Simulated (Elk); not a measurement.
# KF: other potentials and settings in Elk, part 2 of 2

What do optics, loss spectra, masses and momentum densities look like from an all-electron calculation? Runs: TB-mBJ in place of LDA (Elk); TB-mBJ, volume scaled by 0.97 (Elk); TB-mBJ, volume scaled by 1.03 (Elk).

Elk 11.2.3, locally patched; DFT TB-mBJ; atomic units in input and logs. The steps go on from the part before.

### 6 TB-mBJ in place of LDA, TDDFT, Elk

File elk.in:

```
tasks
  320

xctype
  100 208 12

rgkmax
  7.5

gmaxvr
  14.0

lmaxapw
  9

lmaxo
  7

lmaxi
  2

nrmtscf
  1.5

lradstp
  4

nempty
  12

epspot
  0.6

epsengy
  1e-07

maxscl
  120

swidth
  0.005

mixtype
  1

beta0
  0.15

lorbcnd
  .true.

nxlo
  3

emaxrf
  1.135

fxctype
  210

gmaxrf
  1.8

sppath
  './'

avec
  0.00000000000 5.04906474608 5.04906474608
  5.04906474608 0.00000000000 5.04906474608
  5.04906474608 5.04906474608 0.00000000000

atoms
  2
  'K.in'
  1
  0.000000000000 0.000000000000 0.000000000000   0.000 0.000 0.000
  'F.in'
  1
  0.500000000000 0.500000000000 0.500000000000   0.000 0.000 0.000

ngridk
  10 10 10

wplot
  100 100 0
  0.007350 0.742336
```

Started as:

```console
$ OMP_NUM_THREADS=1 elk
```

Standard output:

```text
┌─────────────────────────────────┐
│ Elk code version 11.2.3 started │
└─────────────────────────────────┘

Info(readinput): the functional depends on the density's gradient
 twice the muffin-tin radial points are taken where nrmtscf is not given

┌────────────────────┐
│ Current task : 320 │
└────────────────────┘
Info(tddftlr): done 10 bootstrap iterations
 head of matrix v⁻¹⸍² f_xc v⁻¹⸍² :   0.3831669702
  multiplied by -4π gives α :   -4.815018155
Info(tddftlr): done 20 bootstrap iterations
 head of matrix v⁻¹⸍² f_xc v⁻¹⸍² :   0.3692454854
  multiplied by -4π gives α :   -4.640075618
Info(tddftlr): done 30 bootstrap iterations
 head of matrix v⁻¹⸍² f_xc v⁻¹⸍² :   0.3687417751
  multiplied by -4π gives α :   -4.633745807
Info(tddftlr): done 40 bootstrap iterations
 head of matrix v⁻¹⸍² f_xc v⁻¹⸍² :   0.3687237369
  multiplied by -4π gives α :   -4.633519132
Info(tddftlr): done 50 bootstrap iterations
 head of matrix v⁻¹⸍² f_xc v⁻¹⸍² :   0.3687230912
  multiplied by -4π gives α :   -4.633511018

Info(tddftlr):
 Dielectric tensor written to EPSILON_TDDFT_ij.OUT
 Inverse written to EPSINV_TDDFT_ij.OUT
 Macroscopic part written to EPSM_TDDFT_ij.OUT
 for components
  i = 1, j = 1

 Faraday angle parameters Δδ and Δβ written to FARADAY.OUT
 MOKE Kerr angle written to KERR_TDDFT.OUT
 Magnetic linear dichroism (MLD) spectrum written to MLD.OUT

 Note that the q-vector is zero and therefore the head of the
 tensor is a 3 × 3 matrix and the wings are 3 × ngrf matrices

┌──────────────────┐
│ Elk code stopped │
└──────────────────┘
```

It took 74 s on 1 thread of Intel Xeon 6975P-C (Granite Rapids), shared host; peak memory 0.06 GiB.

Dielectric function (bootstrap kernel; smoothed further over energy, so single values depart from the program's file); n, R and the loss function are for light polarised along x:

| E (eV) | Re εxx | Im εxx | n | R | loss |
| --- | --- | --- | --- | --- | --- |
| 1.2 | 1.87 | 0.00 | 1.37 | 0.024 | 0.000 |
| 2.0 | 1.88 | 0.00 | 1.37 | 0.025 | 0.001 |
| 2.8 | 1.90 | 0.00 | 1.38 | 0.025 | 0.001 |
| 3.6 | 1.93 | 0.01 | 1.39 | 0.026 | 0.001 |
| 4.4 | 1.96 | 0.01 | 1.40 | 0.028 | 0.002 |
| 5.2 | 2.01 | 0.01 | 1.42 | 0.030 | 0.002 |
| 6.0 | 2.07 | 0.01 | 1.44 | 0.032 | 0.003 |
| 6.8 | 2.16 | 0.02 | 1.47 | 0.036 | 0.004 |
| 7.6 | 2.29 | 0.03 | 1.51 | 0.042 | 0.005 |
| 8.4 | 2.50 | 0.05 | 1.58 | 0.051 | 0.008 |
| 9.2 | 2.92 | 0.11 | 1.71 | 0.068 | 0.013 |
| 10.0 | 3.95 | 0.80 | 2.00 | 0.115 | 0.049 |
| 10.8 | 3.08 | 3.46 | 1.96 | 0.178 | 0.161 |
| 11.6 | 0.52 | 2.78 | 1.29 | 0.194 | 0.347 |
| 12.4 | 0.21 | 1.36 | 0.89 | 0.144 | 0.721 |
| 13.2 | 0.48 | 0.76 | 0.83 | 0.067 | 0.936 |
| 14.0 | 0.62 | 0.46 | 0.84 | 0.030 | 0.766 |
| 14.8 | 0.94 | 0.16 | 0.97 | 0.002 | 0.174 |
| 15.6 | 1.21 | 0.16 | 1.10 | 0.004 | 0.109 |
| 16.4 | 1.40 | 0.16 | 1.18 | 0.008 | 0.080 |
| 17.2 | 1.59 | 0.19 | 1.26 | 0.014 | 0.074 |
| 18.0 | 1.77 | 0.46 | 1.34 | 0.026 | 0.137 |
| 18.8 | 1.64 | 0.53 | 1.30 | 0.024 | 0.178 |
| 19.6 | 1.71 | 0.52 | 1.32 | 0.026 | 0.164 |

### 7 TB-mBJ, volume scaled by 0.97, ground state, Elk

File elk.in:

```
tasks
  0

xctype
  100 208 12

rgkmax
  7.5

gmaxvr
  14.0

lmaxapw
  9

lmaxo
  7

lmaxi
  2

nrmtscf
  1.5

lradstp
  4

nempty
  5

epspot
  0.6

epsengy
  1e-07

maxscl
  120

swidth
  0.001

mixtype
  1

beta0
  0.15

sppath
  './'

avec
  0.00000000000 4.99806060495 4.99806060495
  4.99806060495 0.00000000000 4.99806060495
  4.99806060495 4.99806060495 0.00000000000

atoms
  2
  'K.in'
  1
  0.000000000000 0.000000000000 0.000000000000   0.000 0.000 0.000
  'F.in'
  1
  0.500000000000 0.500000000000 0.500000000000   0.000 0.000 0.000

ngridk
  8 8 8
```

Started as:

```console
$ OMP_NUM_THREADS=1 elk
```

The terminal shows:

```text
┌─────────────────────────────────┐
│ Elk code version 11.2.3 started │
└─────────────────────────────────┘

Info(readinput): the functional depends on the density's gradient
 twice the muffin-tin radial points are taken where nrmtscf is not given

┌──────────────────┐
│ Current task : 0 │
└──────────────────┘

┌──────────────────┐
│ Elk code stopped │
└──────────────────┘
```

INFO.OUT:

```text
┌─────────────────────────┐
│ Elk code version 11.2.3 │
└─────────────────────────┘

All units are atomic (Hartree, Bohr, etc.)

┌─────────────────────────────────────────────────┐
│ Ground-state run starting from atomic densities │
└─────────────────────────────────────────────────┘

Lattice vectors :
   0.000000000       4.998060605       4.998060605
   4.998060605       0.000000000       4.998060605
   4.998060605       4.998060605       0.000000000

Reciprocal lattice vectors :
 -0.6285623369      0.6285623369      0.6285623369
  0.6285623369     -0.6285623369      0.6285623369
  0.6285623369      0.6285623369     -0.6285623369

Unit cell volume      :    249.7092036
Brillouin zone volume :   0.9933563117

Muffin-tin inner radius fraction :   0.1000000000E-01

Nuclei treated as point charges

Species : 1 (K)
 parameters loaded from : K.in
 name : potassium
 nuclear charge    :   -19.00000000
 electronic charge :    19.00000000
 atomic mass :    71271.84090
 muffin-tin radius :    2.400000000
 number of radial points in muffin-tin :    749
 inner part over the whole radius :   0.9379114521E-02
 number on inner part of muffin-tin    :    529
 approximate nuclear radius :   0.6514746337E-04
 number of mesh points to nuclear radius :    254
 atomic positions (lattice), magnetic fields (Cartesian) :
  1 :   0.00000000  0.00000000  0.00000000    0.00000000  0.00000000  0.00000000

Species : 2 (F)
 parameters loaded from : F.in
 name : fluorine
 nuclear charge    :   -9.000000000
 electronic charge :    9.000000000
 atomic mass :    34631.97045
 muffin-tin radius :    2.000000000
 number of radial points in muffin-tin :    449
 inner part over the whole radius :   0.9555971339E-02
 number on inner part of muffin-tin    :    313
 approximate nuclear radius :   0.5278478738E-04
 number of mesh points to nuclear radius :    141
 atomic positions (lattice), magnetic fields (Cartesian) :
  1 :   0.50000000  0.50000000  0.50000000    0.00000000  0.00000000  0.00000000

Total number of atoms per unit cell :    2
Total muffin-tin volume :    91.41615743
 ratio of muffin-tin to unit cell volume :   0.3660904609

Spin treatment :
 spin-unpolarised

Number of Bravais lattice symmetries :   48
Number of crystal symmetries         :   48
Crystal has inversion symmetry
Real symmetric eigensolver will be used

k-point grid :      8     8     8
k-point offset :    0.000000000       0.000000000       0.000000000
k-point set is reduced with full crystal symmetry group
Total number of k-points :       29

Muffin-tin radius times maximum |G+k| :    7.500000000
 using average radius
Maximum |G+k| for APW functions       :    3.409090909
Maximum (1/2)|G+k|²                   :    5.810950413
Maximum |G| for potential and density :    14.00000000
Constant for pseudocharge density :    8
 order of it for each species :   15  15
 order of it for pair densities of each species (exact exchange by exxq0 0: 16) :   13   9
Radial integration step length :    4

G-vector grid sizes :     32    32    32
Number of G-vectors :    11575

Maximum angular momentum used for
 APW functions            :    9
 outer part of muffin-tin :    7
 inner part of muffin-tin :    2

Total nuclear charge    :   -28.00000000
Total core charge       :    12.00000000
Total valence charge    :    16.00000000
Total excess charge     :    0.000000000
Total electronic charge :    28.00000000

Effective Wigner radius, rₛ :    1.286459059

Number of empty states         :     10
Total number of valence states :     19
Total number of core states    :     12

Third-order local-orbitals added for an l without core states : T
Total number of local-orbitals :     29

Using Libxc version 7.0.0
Exchange-correlation functional :    100   208    12
 mgga_x_tb09; lda_c_pw
 gradient requirement :    6
 meta-GGA
 potential-only functional

Smearing type :    3
 Fermi-Dirac
Smearing width :   0.1000000000E-02
Effective electronic temperature (K) :    315.7750248

Mixing type :    1
 Adaptive linear mixing

Kohn-Sham potential initialised from atomic data

┌──────────────────────────────┐
│ Self-consistent loop started │
└──────────────────────────────┘

┌─────────────────┐
│ Loop number : 1 │
└─────────────────┘

Energies :
 Fermi                       :     -1.1331092521432
 sum of occupied eigenvalues :     -452.81127160561
 electron kinetic            :      730.25632185711
 core electron kinetic       :      652.48257992631
 Coulomb                     :     -1407.5547863195
 Coulomb potential           :     -1061.3544500489
 nuclear-nuclear             :     -120.00643217635
 electron-nuclear            :     -1516.9740152701
 Hartree                     :      229.42566112698
 Madelung                    :     -876.87756129505
 xc potential                :     -121.71314341387
 exchange                    :      0.0000000000000
 correlation                 :      0.0000000000000
 electron entropic           :    -0.25166400236834E-11
 total energy                :     -677.29846446237

Density of states at Fermi energy :   0.1000011312E-06
 (states/Hartree/unit cell)

Estimated indirect band gap :   0.8654982617
 from k-point 21 to k-point 21
Estimated direct band gap   :   0.8654982617
 at k-point 21

Charges :
 core                        :    12.00000000
 valence                     :    16.00000000
 interstitial                :   0.3492012100
 muffin-tins (core leakage)
  species : 1 (K)
   atom 1                    :    17.82807912     ( -0.7251102350E-06)
  species : 2 (F)
   atom 1                    :    9.822719668     ( -0.1003074382E-05)
 total in muffin-tins        :    27.65079879
 total calculated charge     :    28.00007403
 total charge                :    28.00000000
 error                       :   0.7403242660E-04

Tran-Blaha '09 constant c :    1.751573832

[... loops left out ...]

┌──────────────────┐
│ Loop number : 24 │
└──────────────────┘

Energies :
 Fermi                       :     0.53198606257259E-01
 sum of occupied eigenvalues :     -398.68318553410
 electron kinetic            :      712.20558672863
 core electron kinetic       :      653.65403218018
 Coulomb                     :     -1369.8777966964
 Coulomb potential           :     -1050.6676826359
 nuclear-nuclear             :     -120.00643217635
 electron-nuclear            :     -1452.4218729429
 Hartree                     :      202.55050842287
 Madelung                    :     -844.54395537840
 xc potential                :     -60.221089626800
 exchange                    :      0.0000000000000
 correlation                 :      0.0000000000000
 electron entropic           :    -0.24274430774921E-11
 total energy                :     -657.67220996773

Density of states at Fermi energy :   0.1000065654E-06
 (states/Hartree/unit cell)

Estimated indirect band gap :   0.3800533733
 from k-point 1 to k-point 1
Estimated direct band gap   :   0.3800533733
 at k-point 1

Charges :
 core                        :    12.00000000
 valence                     :    16.00000000
 interstitial                :    1.027467247
 muffin-tins (core leakage)
  species : 1 (K)
   atom 1                    :    17.72203640     ( -0.6369813779E-06)
  species : 2 (F)
   atom 1                    :    9.250496355     ( -0.1003058113E-05)
 total in muffin-tins        :    26.97253275
 total calculated charge     :    27.99995014
 total charge                :    28.00000000
 error                       :   0.4986031041E-04

Tran-Blaha '09 constant c :    1.532660391

┌──────────────────────────────┐
│ Self-consistent loop stopped │
└──────────────────────────────┘

Wrote STATE.OUT
```

It took 12 s on 1 thread of Intel Xeon 6975P-C (Granite Rapids), shared host; peak memory 0.06 GiB.

Gap on this mesh: 10.342 eV, least direct gap 10.342 eV.

The TB-mBJ parameter c is 1.533.

### 8 TB-mBJ, volume scaled by 1.03, ground state, Elk

elk.in, as its differences from that of step 7:

```diff
@@ -52,5 +52,5 @@
 avec
-  0.00000000000 4.99806060495 4.99806060495
-  4.99806060495 0.00000000000 4.99806060495
-  4.99806060495 4.99806060495 0.00000000000
+  0.00000000000 5.09905873750 5.09905873750
+  5.09905873750 0.00000000000 5.09905873750
+  5.09905873750 5.09905873750 0.00000000000
```

Started as:

```console
$ OMP_NUM_THREADS=1 elk
```

Standard output:

```text
┌─────────────────────────────────┐
│ Elk code version 11.2.3 started │
└─────────────────────────────────┘

Info(readinput): the functional depends on the density's gradient
 twice the muffin-tin radial points are taken where nrmtscf is not given

┌──────────────────┐
│ Current task : 0 │
└──────────────────┘

┌──────────────────┐
│ Elk code stopped │
└──────────────────┘
```

INFO.OUT:

```text
┌─────────────────────────┐
│ Elk code version 11.2.3 │
└─────────────────────────┘

All units are atomic (Hartree, Bohr, etc.)

┌─────────────────────────────────────────────────┐
│ Ground-state run starting from atomic densities │
└─────────────────────────────────────────────────┘

Lattice vectors :
   0.000000000       5.099058738       5.099058738
   5.099058738       0.000000000       5.099058738
   5.099058738       5.099058738       0.000000000

Reciprocal lattice vectors :
 -0.6161122700      0.6161122700      0.6161122700
  0.6161122700     -0.6161122700      0.6161122700
  0.6161122700      0.6161122700     -0.6161122700

Unit cell volume      :    265.1551337
Brillouin zone volume :   0.9354908954

Muffin-tin inner radius fraction :   0.1000000000E-01

Nuclei treated as point charges

Species : 1 (K)
 parameters loaded from : K.in
 name : potassium
 nuclear charge    :   -19.00000000
 electronic charge :    19.00000000
 atomic mass :    71271.84090
 muffin-tin radius :    2.400000000
 number of radial points in muffin-tin :    749
 inner part over the whole radius :   0.9379114521E-02
 number on inner part of muffin-tin    :    529
 approximate nuclear radius :   0.6514746337E-04
 number of mesh points to nuclear radius :    254
 atomic positions (lattice), magnetic fields (Cartesian) :
  1 :   0.00000000  0.00000000  0.00000000    0.00000000  0.00000000  0.00000000

Species : 2 (F)
 parameters loaded from : F.in
 name : fluorine
 nuclear charge    :   -9.000000000
 electronic charge :    9.000000000
 atomic mass :    34631.97045
 muffin-tin radius :    2.000000000
 number of radial points in muffin-tin :    449
 inner part over the whole radius :   0.9555971339E-02
 number on inner part of muffin-tin    :    313
 approximate nuclear radius :   0.5278478738E-04
 number of mesh points to nuclear radius :    141
 atomic positions (lattice), magnetic fields (Cartesian) :
  1 :   0.50000000  0.50000000  0.50000000    0.00000000  0.00000000  0.00000000

Total number of atoms per unit cell :    2
Total muffin-tin volume :    91.41615743
 ratio of muffin-tin to unit cell volume :   0.3447648030

Spin treatment :
 spin-unpolarised

Number of Bravais lattice symmetries :   48
Number of crystal symmetries         :   48
Crystal has inversion symmetry
Real symmetric eigensolver will be used

k-point grid :      8     8     8
k-point offset :    0.000000000       0.000000000       0.000000000
k-point set is reduced with full crystal symmetry group
Total number of k-points :       29

Muffin-tin radius times maximum |G+k| :    7.500000000
 using average radius
Maximum |G+k| for APW functions       :    3.409090909
Maximum (1/2)|G+k|²                   :    5.810950413
Maximum |G| for potential and density :    14.00000000
Constant for pseudocharge density :    8
 order of it for each species :   15  15
 order of it for pair densities of each species (exact exchange by exxq0 0: 16) :   13   9
Radial integration step length :    4

G-vector grid sizes :     35    35    35
Number of G-vectors :    12339

Maximum angular momentum used for
 APW functions            :    9
 outer part of muffin-tin :    7
 inner part of muffin-tin :    2

Total nuclear charge    :   -28.00000000
Total core charge       :    12.00000000
Total valence charge    :    16.00000000
Total excess charge     :    0.000000000
Total electronic charge :    28.00000000

Effective Wigner radius, rₛ :    1.312455135

Number of empty states         :     10
Total number of valence states :     19
Total number of core states    :     12

Third-order local-orbitals added for an l without core states : T
Total number of local-orbitals :     29

Using Libxc version 7.0.0
Exchange-correlation functional :    100   208    12
 mgga_x_tb09; lda_c_pw
 gradient requirement :    6
 meta-GGA
 potential-only functional

Smearing type :    3
 Fermi-Dirac
Smearing width :   0.1000000000E-02
Effective electronic temperature (K) :    315.7750248

Mixing type :    1
 Adaptive linear mixing

Kohn-Sham potential initialised from atomic data

┌──────────────────────────────┐
│ Self-consistent loop started │
└──────────────────────────────┘

┌─────────────────┐
│ Loop number : 1 │
└─────────────────┘

Energies :
 Fermi                       :     -1.1259884145598
 sum of occupied eigenvalues :     -452.32121381153
 electron kinetic            :      729.90644432386
 core electron kinetic       :      652.28201495700
 Coulomb                     :     -1406.9823405394
 Coulomb potential           :     -1061.2454462215
 nuclear-nuclear             :     -117.62943942415
 electron-nuclear            :     -1520.5049502367
 Hartree                     :      231.15204912144
 Madelung                    :     -876.35961742867
 xc potential                :     -120.98221191392
 exchange                    :      0.0000000000000
 correlation                 :      0.0000000000000
 electron entropic           :    -0.25465734272042E-11
 total energy                :     -677.07589621555

Density of states at Fermi energy :   0.1000008213E-06
 (states/Hartree/unit cell)

Estimated indirect band gap :   0.8616769222
 from k-point 21 to k-point 21
Estimated direct band gap   :   0.8616769222
 at k-point 21

Charges :
 core                        :    12.00000000
 valence                     :    16.00000000
 interstitial                :   0.3537832370
 muffin-tins (core leakage)
  species : 1 (K)
   atom 1                    :    17.82566919     ( -0.7246622715E-06)
  species : 2 (F)
   atom 1                    :    9.820547571     ( -0.1003074049E-05)
 total in muffin-tins        :    27.64621676
 total calculated charge     :    28.00009731
 total charge                :    28.00000000
 error                       :   0.9731307453E-04

Tran-Blaha '09 constant c :    1.752548325

[... loops left out ...]

┌──────────────────┐
│ Loop number : 26 │
└──────────────────┘

Energies :
 Fermi                       :     0.47216378232485E-01
 sum of occupied eigenvalues :     -399.01392676445
 electron kinetic            :      712.16770528126
 core electron kinetic       :      653.65221980325
 Coulomb                     :     -1369.8474592041
 Coulomb potential           :     -1050.9723423791
 nuclear-nuclear             :     -117.62943942415
 electron-nuclear            :     -1456.6161003700
 Hartree                     :      204.39808059014
 Madelung                    :     -844.36128801450
 xc potential                :     -60.209289666593
 exchange                    :      0.0000000000000
 correlation                 :      0.0000000000000
 electron entropic           :    -0.24353655268972E-11
 total energy                :     -657.67975392280

Density of states at Fermi energy :   0.9999916506E-07
 (states/Hartree/unit cell)

Estimated indirect band gap :   0.3700785111
 from k-point 1 to k-point 1
Estimated direct band gap   :   0.3700785111
 at k-point 1

Charges :
 core                        :    12.00000000
 valence                     :    16.00000000
 interstitial                :    1.044654189
 muffin-tins (core leakage)
  species : 1 (K)
   atom 1                    :    17.71225967     ( -0.6370479610E-06)
  species : 2 (F)
   atom 1                    :    9.243086143     ( -0.1003058211E-05)
 total in muffin-tins        :    26.95534581
 total calculated charge     :    27.99999268
 total charge                :    28.00000000
 error                       :   0.7324143500E-05

Tran-Blaha '09 constant c :    1.532383570

┌──────────────────────────────┐
│ Self-consistent loop stopped │
└──────────────────────────────┘

Wrote STATE.OUT
```

It took 14 s on 1 thread of Intel Xeon 6975P-C (Granite Rapids), shared host; peak memory 0.06 GiB.

Gap on this mesh: 10.070 eV, least direct gap 10.070 eV.

The TB-mBJ parameter c is 1.532.

### 9 The runs together

The first row comes from an earlier session.

| run | mesh | volume (Å³/atom) | gap (eV) | direct gap (eV) |
| --- | --- | --- | --- | --- |
| LDA | 10×10×10 | 19.07 | 5.80 | 5.80 |
| TB-mBJ in place of LDA | 10×10×10 | 19.07 | 10.20 | 10.20 |
| TB-mBJ, volume scaled by 0.97 | 8×8×8 | 18.50 | 10.34 | 10.34 |
| TB-mBJ, volume scaled by 1.03 | 8×8×8 | 19.65 | 10.07 | 10.07 |

### 10 Results

What follows sums up all 2 parts.

| quantity | value |
| --- | --- |
| gap, LDA | 5.80 eV |
| gap, TB-mBJ in place of LDA | 10.20 eV |
| gap, TB-mBJ, volume scaled by 0.97 | 10.34 eV |
| gap, TB-mBJ, volume scaled by 1.03 | 10.07 eV |
| strongest local maximum of Im εxx and peak of the loss along x, TB-mBJ in place of LDA, independent particles | 12.8 and 14.2 eV |
| lightest electron mass, TB-mBJ in place of LDA | 0.647 |
| strongest local maximum of Im εxx and peak of the loss along x, TB-mBJ in place of LDA, bootstrap kernel | 11.0 and 13.1 eV |
| d(gap)/d ln V (TB-mBJ) | -4.5 eV |

What this shows: TB-mBJ, a potential fitted to gaps, takes the gap from 5.80 to 10.20 eV. Expanding the cell narrows the gap by 45 meV for each per cent of volume. Spectra are summed at the mesh's points alone, so fine wiggles come from the mesh. Cautions: TB-mBJ has no energy functional, levels alone carry meaning.
